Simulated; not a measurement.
# HgO in the P3_121 structure: from stress constants e to strain constants d (computed with an electronic-structure code)

Space group P3_121 (No. 152), 6 atoms in the cell of the first input below: a = 3.808 Å, b = 3.808 Å, c = 9.016 Å, α = 90.00°, β = 90.00°, γ = 120.00°.

The structure comes from the Materials Project database of computed cells (whether it is a measured phase wasn't checked), relaxed without spin–orbit coupling to zero pressure (pressure 0.0 GPa with this functional, without spin–orbit coupling). Functional: PBE.

Input:

```yaml
crystal:
  lattice:
    - [3.8079367483, 0.0, 0.0]
    - [-1.9039683742, 3.29776996, 0.0]
    - [0.0, 0.0, 9.016168297]
  atoms:
    - { symbol: Hg, position: [0.2075168672, 0.2075168672, 0.5] }
    - { symbol: Hg, position: [0.0, 0.7924831328, 0.1666666667] }
    - { symbol: Hg, position: [0.7924831328, 0.0, 0.8333333333] }
    - { symbol: O, position: [0.585460677, 0.585460677, 0.0] }
    - { symbol: O, position: [0.0, 0.414539323, 0.6666666667] }
    - { symbol: O, position: [0.414539323, 0.0, 0.3333333333] }
basis:
  ecutwfc: 420
  ecutrho_ratio: 4
kpoints:
  mp_grid: { grid: [8, 8, 4] }
hamiltonian:
  xc: pbe
scf:
  occupations: { method: fixed }
output:
  forces: true
  stress: true
  eigenvalues: true
  polarization: {}
elastic:
  mode: relaxed_ion
  stencil: two_point
```

```bash
dft run input.yaml --threads 8 --pin off --max-ram 15360MiB --backend cpu --events-out ev --progress --plain --runs-dir out
```

Time: 3.3 min on 8 threads of Arm Neoverse V2 (shared host), peak memory 0.89 GiB.

Elastic constants with relaxed ions (GPa, engineering shears):

```
      xx    yy    zz    yz   xz   xy
xx  24.1   9.0   7.5   0.5  0.0  0.0
yy   9.0  24.1   7.5  -0.5  0.0  0.0
zz   7.5   7.5  46.8   0.0  0.0  0.0
yz   0.5  -0.5   0.0   6.3  0.0  0.0
xz   0.0   0.0   0.0   0.0  6.3  0.5
xy   0.0   0.0   0.0   0.0  0.5  7.5
```

Proper piezoelectric stress tensor e (C/m²):

```json
{"": "x", "xx": "-0.106", "yy": "0.106", "zz": "0.000", "yz": "-0.002", "xz": "0.000", "xy": "0.000"}
{"": "y", "xx": "0.000", "yy": "0.000", "zz": "0.000", "yz": "0.000", "xz": "0.002", "xy": "0.106"}
{"": "z", "xx": "0.000", "yy": "0.000", "zz": "0.000", "yz": "0.000", "xz": "0.000", "xy": "0.000"}
```

Signs follow the polarity of the cell as typed: the inverted crystal has all signs reversed.

**Question.** Which piezoelectric strain constant d is largest in size (symmetry may tie others with it)?

**Answer.** d = e C⁻¹ gives d(y; xy) = 14.2 pC/N.

|  | xx | yy | zz | yz | xz | xy |
| --- | --- | --- | --- | --- | --- | --- |
| x | -7.1 | 7.1 | 0.0 | 0.9 | 0.0 | 0.0 |
| y | 0.0 | 0.0 | 0.0 | 0.0 | -0.9 | 14.2 |
| z | 0.0 | 0.0 | 0.0 | 0.0 | 0.0 | 0.0 |

Caveats: no phonons were computed, so distortions that enlarge the cell are untested, and the real phase may be another, perhaps a centrosymmetric one without piezoelectricity; no spin-orbit coupling, which matters for these elements.

The large strain response comes from mechanical softness rather than strong electromechanical coupling. The stress constant of 0.106 C/m² is smaller than that of quartz, but it acts against an xy shear stiffness of only 7.5 GPa and so gives a larger strain constant than quartz has. This softness fits the cinnabar-type structure, in which covalent O–Hg–O links form helices along c and the forces between helices are much weaker. The stiffness is accordingly 46.8 GPa along the chains and 24.1 GPa across them.

The leading value of 14.2 pC/N is not independent of the 7.1 pC/N in-plane response: trigonal symmetry and the engineering shear convention link them by a factor of two. The small yz coefficient changes sign between e and d, because elastic coupling between in-plane strain and yz shear outweighs the tiny direct term. The empty z row is dictated by symmetry. Since PBE lacks long-range dispersion, the contacts between chains are probably too loose and the strain constants too large, so the magnitude is less secure than the tensor's form.
